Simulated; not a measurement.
# LuN (Fm-3m): equation of state

How stiff is LuN in PBEsol, and what volume does it want? The cell is scaled to several volumes.

All numbers are computed with an electronic-structure code; they aren't measurements. Logs are shortened: lines on timing, memory, paths and dates and some standing lists are left out, and cuts for length are marked.

## (1) The structure

It takes space group Fm-3m (No. 225, cubic). The conventional cell has a = 4.766 Å, b = 4.766 Å, c = 4.766 Å, α = 90.00°, β = 90.00°, γ = 90.00°. Lu (site symmetry m-3m) has 6 N at 2.38 Å as nearest neighbours. N (site symmetry m-3m) is surrounded by 6 Lu at 2.38 Å.

## (2) Equation of state, PBEsol

Potentials or basis: all-electron LAPW, scalar-relativistic.

This step only gathers the single runs of the series.

What came out:

```yaml
Equilibrium_volume: 12.99 Å³/atom
Bulk_modulus: 183 GPa
Pressure_derivative_of_the_bulk_modulus: 4.1
```

Energy against volume, from the lowest point:
```tsv
volume (Å³/atom)	energy (meV/atom)
12.720	3.35
12.991	0.00
13.262	3.10
13.532	12.03
13.803	26.20
14.074	45.08
14.344	68.20
```

The PBEsol equation of state behind this (2 atoms in its input) needed 80 s on one thread of AMD EPYC 7R43 (Zen 3). The host was shared, so the time is rough. The program was a development build.
